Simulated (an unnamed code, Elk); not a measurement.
## BeCo: eigenvalues along the path

```yaml
crystal:
  lattice:
    - [2.60600, 0.00000, 0.00000]
    - [0.00000, 2.60600, 0.00000]
    - [0.00000, 0.00000, 2.60600]
  atoms:
    - { symbol: Be, position: [0.00000, 0.00000, 0.00000] }
    - { symbol: Co, position: [0.50000, 0.50000, 0.50000] }
```

Atom numbers follow the list: Be1, Co2.

The cell comes from COD entry 9008806, which wasn't checked; take it as a given geometry.

Runs of this kind can end on a higher state of the open shell or of the magnetic order, so this needn't be the ground state of the method.

Method: Elk 11.2.3 with local patches, DFT, PBE, all-electron APW+lo, Dirac cores, scalar-relativistic bands.

The runs use a Γ-centred 11×11×11 k mesh, Fermi–Dirac smearing of 0.0272 eV, R·Kmax = 8 on the mean sphere radius, lmax = 10, spin-polarised from start moments Co2 up, ending with a cell moment of 0.40 μB; the unnamed code's LAPW agrees with Elk's plain run of this crystal in finding no gap and within 0.2 μB a magnetic atom in the moment (where the two part, Elk's levels and gaps are left out).

Path points, in fractions of the reciprocal vectors: Γ (0.000, 0.000, 0.000), X (0.000, 0.500, 0.000), M (0.500, 0.500, 0.000), R (0.500, 0.500, 0.500). Levels in eV from the Fermi level, spin up; bands 4 to 15, counted from the lowest band of the run. The gap is zero.

```
# k(1/Å) point b4 b5 b6 b7 b8 b9 b10 b11 b12 b13 b14 b15
0.000 Γ -9.56 -2.80 -2.80 -0.28 -0.28 -0.28 7.65 7.65 7.65 15.22 15.22 21.75
0.100 - -9.52 -2.79 -2.79 -0.31 -0.31 -0.28 7.43 7.70 7.70 15.23 15.47 21.75
0.201 - -9.42 -2.78 -2.77 -0.38 -0.38 -0.28 6.86 7.88 7.88 15.25 16.11 21.77
0.301 - -9.24 -2.77 -2.73 -0.49 -0.49 -0.27 6.08 8.16 8.16 15.28 16.98 21.80
0.402 - -9.00 -2.76 -2.68 -0.62 -0.62 -0.26 5.22 8.53 8.53 15.32 17.88 21.88
0.502 - -8.70 -2.77 -2.63 -0.77 -0.77 -0.25 4.36 8.98 8.98 15.38 18.68 21.99
0.603 - -8.34 -2.82 -2.56 -0.92 -0.92 -0.23 3.54 9.50 9.50 15.44 19.27 22.10
0.703 - -7.93 -2.93 -2.50 -1.07 -1.07 -0.22 2.82 10.07 10.07 15.52 19.65 21.72
0.804 - -7.48 -3.12 -2.44 -1.20 -1.20 -0.21 2.22 10.67 10.67 15.59 19.89 20.59
0.904 - -7.01 -3.38 -2.39 -1.31 -1.31 -0.20 1.75 11.26 11.26 15.67 19.57 19.57
1.005 - -6.54 -3.71 -2.35 -1.38 -1.38 -0.19 1.44 11.80 11.80 15.73 18.73 18.73
1.105 - -6.15 -4.03 -2.33 -1.43 -1.43 -0.19 1.26 12.20 12.20 15.78 18.15 18.15
1.206 X -5.99 -4.17 -2.32 -1.45 -1.45 -0.19 1.20 12.36 12.36 15.79 17.94 17.94
1.306 - -5.94 -4.18 -2.30 -1.45 -1.44 -0.20 1.20 12.05 12.36 16.15 17.18 18.00
1.406 - -5.82 -4.19 -2.26 -1.43 -1.42 -0.25 1.19 11.38 12.37 15.80 16.96 18.19
1.507 - -5.63 -4.20 -2.20 -1.41 -1.39 -0.32 1.18 10.62 12.38 14.35 17.90 18.51
1.607 - -5.35 -4.22 -2.11 -1.39 -1.34 -0.40 1.16 9.87 12.39 12.94 18.76 18.94
1.708 - -5.02 -4.24 -2.01 -1.36 -1.29 -0.51 1.13 9.19 11.60 12.41 19.39 19.48
1.808 - -4.62 -4.25 -1.89 -1.35 -1.23 -0.61 1.09 8.59 10.35 12.43 19.78 20.11
1.909 - -4.26 -4.17 -1.77 -1.33 -1.18 -0.72 1.02 8.08 9.22 12.46 19.99 20.67
2.009 - -4.27 -3.71 -1.66 -1.32 -1.12 -0.81 0.92 7.66 8.23 12.48 20.11 20.54
2.110 - -4.28 -3.24 -1.54 -1.32 -1.07 -0.89 0.79 7.34 7.40 12.50 20.18 20.42
2.210 - -4.28 -2.82 -1.44 -1.33 -1.04 -0.96 0.63 6.78 7.12 12.51 20.21 20.32
2.311 - -4.29 -2.53 -1.36 -1.33 -1.01 -0.99 0.49 6.39 6.98 12.52 20.23 20.26
2.411 M -4.29 -2.42 -1.33 -1.33 -1.01 -1.01 0.43 6.26 6.94 12.53 20.24 20.24
2.511 - -4.29 -2.53 -1.37 -1.33 -1.01 -1.00 0.49 6.38 6.99 12.52 20.21 20.28
2.612 - -4.31 -2.79 -1.47 -1.33 -1.01 -0.98 0.67 6.58 7.29 12.51 20.13 20.41
2.712 - -4.42 -3.06 -1.61 -1.35 -1.01 -0.95 0.94 6.65 7.98 12.45 20.00 20.62
2.812 - -4.72 -3.19 -1.76 -1.40 -1.01 -0.91 1.28 6.66 8.95 12.35 19.81 20.90
2.912 - -5.20 -3.16 -1.92 -1.45 -1.01 -0.86 1.67 6.66 10.10 12.15 19.57 21.24
3.013 - -5.75 -3.03 -2.06 -1.49 -0.99 -0.81 2.11 6.66 11.38 11.86 19.28 21.62
3.113 - -6.33 -2.87 -2.19 -1.52 -0.96 -0.74 2.58 6.67 11.48 12.77 18.95 21.97
3.213 - -6.89 -2.73 -2.32 -1.50 -0.92 -0.68 3.10 6.70 11.02 14.24 18.59 22.15
3.314 - -7.41 -2.64 -2.42 -1.41 -0.86 -0.61 3.65 6.75 10.51 15.73 18.24 21.90
3.414 - -7.89 -2.61 -2.51 -1.25 -0.78 -0.55 4.24 6.84 9.98 16.91 18.21 21.08
3.514 - -8.32 -2.62 -2.59 -1.05 -0.70 -0.48 4.85 6.95 9.45 16.94 19.29 19.97
3.614 - -8.69 -2.66 -2.66 -0.85 -0.60 -0.43 5.47 7.08 8.96 16.56 18.81 20.57
3.715 - -9.00 -2.71 -2.70 -0.66 -0.51 -0.38 6.08 7.23 8.52 16.15 17.71 21.38
3.815 - -9.24 -2.75 -2.74 -0.50 -0.42 -0.34 6.67 7.39 8.15 15.78 16.73 21.67
3.915 - -9.42 -2.78 -2.77 -0.38 -0.35 -0.31 7.17 7.52 7.88 15.48 15.94 21.74
4.016 - -9.52 -2.79 -2.79 -0.31 -0.30 -0.29 7.52 7.61 7.70 15.29 15.41 21.75
4.116 Γ -9.56 -2.80 -2.80 -0.28 -0.28 -0.28 7.65 7.65 7.65 15.22 15.22 21.75
4.215 - -9.52 -2.79 -2.79 -0.30 -0.29 -0.29 7.58 7.58 7.67 15.35 15.35 21.75
4.315 - -9.42 -2.77 -2.77 -0.37 -0.33 -0.33 7.40 7.40 7.76 15.71 15.71 21.74
4.414 - -9.25 -2.74 -2.74 -0.47 -0.39 -0.39 7.13 7.13 7.89 16.29 16.29 21.66
4.514 - -9.01 -2.70 -2.70 -0.59 -0.48 -0.48 6.82 6.82 8.05 17.03 17.03 21.41
4.613 - -8.70 -2.64 -2.64 -0.73 -0.59 -0.59 6.49 6.49 8.22 17.91 17.91 20.90
4.712 - -8.34 -2.58 -2.58 -0.86 -0.72 -0.72 6.17 6.17 8.40 18.89 18.89 20.12
4.812 - -7.92 -2.51 -2.51 -0.98 -0.87 -0.87 5.87 5.87 8.58 19.17 19.76 19.76
4.911 - -7.44 -2.45 -2.45 -1.07 -1.01 -1.01 5.62 5.62 8.73 18.15 19.29 19.29
5.011 - -6.93 -2.42 -2.42 -1.13 -1.13 -1.13 5.41 5.41 8.86 17.12 18.06 18.06
5.110 - -6.40 -2.44 -2.44 -1.18 -1.18 -1.12 5.25 5.25 8.97 16.12 16.81 16.81
5.210 - -5.86 -2.54 -2.54 -1.15 -1.15 -1.03 5.13 5.13 9.04 15.18 15.60 15.60
5.309 - -5.36 -2.70 -2.70 -1.03 -1.03 -0.83 5.06 5.06 9.08 14.30 14.45 14.45
5.409 - -4.93 -2.90 -2.90 -0.86 -0.86 -0.48 5.04 5.04 9.09 13.35 13.35 13.50
5.508 - -4.59 -3.11 -3.11 -0.65 -0.65 0.04 5.06 5.06 9.08 12.31 12.31 12.76
5.607 - -4.34 -3.32 -3.32 -0.43 -0.43 0.73 5.12 5.12 9.03 11.34 11.34 12.08
5.707 - -4.18 -3.50 -3.50 -0.20 -0.20 1.56 5.24 5.24 8.96 10.43 10.43 11.41
5.806 - -4.08 -3.66 -3.66 0.02 0.02 2.51 5.42 5.42 8.87 9.58 9.58 10.74
5.906 - -4.02 -3.80 -3.80 0.20 0.20 3.55 5.66 5.66 8.76 8.80 8.80 10.02
6.005 - -3.99 -3.89 -3.89 0.35 0.35 4.64 5.97 5.97 8.10 8.10 8.55 9.30
6.105 - -3.98 -3.95 -3.95 0.44 0.44 5.75 6.34 6.34 7.49 7.49 7.91 8.94
6.204 R -3.97 -3.97 -3.97 0.47 0.47 6.63 6.63 6.63 7.12 7.12 7.12 8.87
6.304 - -3.98 -3.95 -3.95 0.43 0.46 5.89 5.94 6.71 7.14 7.81 7.83 8.94
6.405 - -3.99 -3.89 -3.89 0.29 0.40 4.95 5.10 6.96 7.17 8.56 8.61 9.29
6.505 - -4.01 -3.80 -3.79 0.09 0.30 4.05 4.29 7.24 7.35 8.87 9.30 10.19
6.605 - -4.04 -3.69 -3.66 -0.16 0.15 3.25 3.54 7.33 7.86 9.08 9.87 11.30
6.705 - -4.08 -3.58 -3.50 -0.42 -0.08 2.58 2.84 7.46 8.47 9.30 10.35 12.50
6.806 - -4.11 -3.50 -3.31 -0.69 -0.37 2.09 2.19 7.62 9.15 9.55 10.78 13.75
6.906 - -4.14 -3.50 -3.09 -0.95 -0.65 1.60 1.76 7.82 9.82 9.89 11.20 15.04
7.006 - -4.17 -3.64 -2.87 -1.20 -0.84 1.05 1.55 8.07 10.12 10.68 11.63 16.36
7.107 - -4.19 -3.91 -2.63 -1.43 -0.89 0.55 1.40 8.38 10.44 11.52 12.11 17.66
7.207 - -4.27 -4.21 -2.40 -1.64 -0.82 0.11 1.31 8.74 10.76 12.39 12.65 18.90
7.307 - -4.66 -4.22 -2.18 -1.82 -0.70 -0.29 1.25 9.17 11.09 13.27 13.29 19.97
7.407 - -5.03 -4.22 -1.97 -1.97 -0.63 -0.56 1.22 9.67 11.41 13.97 14.21 20.77
7.508 - -5.36 -4.21 -2.10 -1.79 -0.92 -0.43 1.20 10.24 11.71 14.76 15.15 19.49
7.608 - -5.63 -4.20 -2.19 -1.65 -1.15 -0.33 1.19 10.87 11.97 15.63 16.07 18.18
7.708 - -5.83 -4.19 -2.26 -1.54 -1.31 -0.25 1.20 11.52 12.18 16.56 16.94 17.03
7.809 - -5.94 -4.18 -2.30 -1.47 -1.42 -0.20 1.20 12.10 12.31 16.15 17.46 17.64
7.909 X -5.99 -4.17 -2.32 -1.45 -1.45 -0.19 1.20 12.36 12.36 15.79 17.94 17.94
9.614 R -3.97 -3.97 -3.97 0.47 0.47 6.63 6.63 6.63 7.12 7.12 7.12 8.87
9.706 - -3.97 -3.95 -3.95 0.42 0.47 6.01 6.01 6.62 7.11 7.79 7.79 8.92
9.799 - -3.99 -3.90 -3.90 0.26 0.47 5.23 5.23 6.59 7.09 8.69 8.69 9.06
9.892 - -4.01 -3.81 -3.81 0.02 0.47 4.48 4.48 6.55 7.06 9.28 9.65 9.65
9.985 - -4.04 -3.69 -3.69 -0.28 0.46 3.77 3.77 6.51 7.02 9.58 10.65 10.65
10.077 - -4.08 -3.54 -3.54 -0.62 0.46 3.09 3.09 6.46 6.99 9.92 11.70 11.70
10.170 - -4.11 -3.35 -3.35 -0.97 0.45 2.45 2.45 6.42 6.97 10.31 12.80 12.80
10.263 - -4.15 -3.13 -3.13 -1.31 0.45 1.84 1.84 6.38 6.96 10.73 13.95 13.95
10.356 - -4.19 -2.88 -2.88 -1.63 0.44 1.27 1.27 6.34 6.95 11.16 15.13 15.13
10.448 - -4.22 -2.60 -2.60 -1.90 0.44 0.72 0.72 6.31 6.94 11.58 16.35 16.35
10.541 - -4.25 -2.29 -2.29 -2.12 0.21 0.21 0.43 6.29 6.94 11.95 17.58 17.58
10.634 - -4.27 -2.29 -1.95 -1.95 -0.27 -0.27 0.43 6.27 6.94 12.26 18.77 18.77
10.726 - -4.28 -2.39 -1.60 -1.60 -0.71 -0.71 0.43 6.26 6.94 12.46 19.78 19.78
10.819 M -4.29 -2.42 -1.33 -1.33 -1.01 -1.01 0.43 6.26 6.94 12.53 20.24 20.24
```

Wall-clock times with 2 atoms in the input: unnamed code, 40 s on one thread (processor not recorded). The times give a sense of scale. Some hosts were shared with other jobs. The unnamed code was a development build.
